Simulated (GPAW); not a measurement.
The system is SrFeO3.

```xyz
5
Lattice="3.8288 0.0000 0.0000 0.0000 3.8288 0.0000 0.0000 0.0000 3.8288" Properties=species:S:1:pos:R:3 pbc="T T T"
Sr    0.0000    0.0000    0.0000
Fe    1.9144    1.9144    1.9144
O     1.9144    1.9144    0.0000
O     1.9144    0.0000    1.9144
O     0.0000    1.9144    1.9144
```

The cell is a database's computed one.

Base run:

```yaml
Program: GPAW 26.7.0
Functional: PBEsol
Potentials_or_basis: PAW data sets generated in the run's folder for this functional
Cutoff: 800 eV
Basis: pw
k_mesh: 5 × 5 × 5
Occupations: fermi-dirac, width 0.05 eV
Spin: collinear spin, ferromagnetic start
Starting_moments: "[0.0, 3.0, 0.0, 0.0, 0.0] μB"
Hubbard_terms: Fe d U = 8 eV
```

Its results: band gap on the k mesh none (metal or under the smearing width); pressure 10.2 GPa; net moment 4.42 μB per cell; site moments Sr +0.00; Fe +4.18; O +0.04 μB.

Problem. After a change of settings the same cell gave: band gap on the k mesh none (metal or under the smearing width); pressure 7.2 GPa; net moment 4.25 μB per cell; site moments Sr +0.00; Fe +3.99; O +0.04 μB. Which change was it?
A. hubbard terms from Fe d U = 8 eV to Fe d U = 6 eV
B. hubbard terms from Fe d U = 8 eV to Fe d U = 5 eV
C. k mesh from 5 × 5 × 5 to 7 × 7 × 7; hubbard terms from Fe d U = 8 eV to none
D. hubbard terms from Fe d U = 8 eV to none

Solution. A.

Caveats: a cell with one magnetic atom can't hold antiferromagnetic order, which such compounds often take.

Not every run made on this cell is shown here.

Wall-clock times with 5 atoms in the input: PBEsol+U single point (6 runs), 38 to 42 s each; PBEsol single point (2 runs), 39 to 68 s each; LDA band structure, 2.4 min. They ran on one thread of Arm Neoverse V2. This isn't a like-for-like benchmark. The hosts were shared, so the times are rough.
